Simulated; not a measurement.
## Strain response of BaO

Method: DFT PBE, scalar-relativistic, plane waves, PAW. Run with 420 eV cutoff, 8×8×6 k-mesh, Gaussian smearing of 0.02 eV, no spin polarisation.

Starting point, cell and atoms relaxed:

```
CELL_PARAMETERS angstrom
2.78700 2.78700 0.00000
-2.78700 2.78700 0.00000
0.00000 0.00000 5.57400
ATOMIC_POSITIONS crystal
Ba 0.00000 0.00000 0.00000
Ba 0.50000 0.50000 0.50000
O 0.50000 0.50000 0.00000
O 0.00000 0.00000 0.50000
```

Deformation: uniaxial strain along c, with the lengths of a and b and the atoms relaxed and the angles held, all within the symmetry that the strain leaves. Energies are extrapolated to zero smearing. Gaps are Kohn–Sham gaps over the whole zone.

Spin-orbit coupling is left out, which matters for the bands and energies of heavy elements.

```
strain (%)  ΔE (meV/atom) a (Å) b (Å) c (Å) gap (eV)
      -3.0            6.2  3.978  3.978  5.407      1.82
      -2.0            2.6  3.965  3.965  5.463      1.92
      -1.0            0.6  3.953  3.953  5.518      2.01
      +0.0            0.0  3.941  3.941  5.574      2.10
      +1.0            0.6  3.930  3.930  5.630      2.08
      +2.0            2.2  3.920  3.920  5.685      2.06
      +3.0            4.8  3.910  3.910  5.741      2.04
```

Question: What stiffness (1/V) d²E/dε² at zero strain does a cubic fit over all points give?

Answer: A cubic fit gives (1/V) d²E/dε² = 90 GPa at zero strain (Young's modulus along this axis, angles held).

Question: How does the free axis a answer a small strain?

Answer: Between the innermost points its strain is -0.28 times the applied one.

Question: How fast does the gap move with strain on either side?

Answer: 91 meV per percent on the compressed side and -24 meV per percent on the stretched side.

Timing: 14 of the runs behind this (inputs of 4 atoms) took 13 to 60 s of wall time each (median 30 s), on one thread (processor not recorded). For example: PBE single point, 13 s; PBE cell relaxation (6 runs), 54 to 60 s each. Launch command: `dft run input.yaml --threads 1 --pin off --max-ram 1331MiB --backend cpu --events-out ev --progress --plain --runs-dir out`. The times give a sense of scale, and aren't a controlled comparison. The program was a development build.
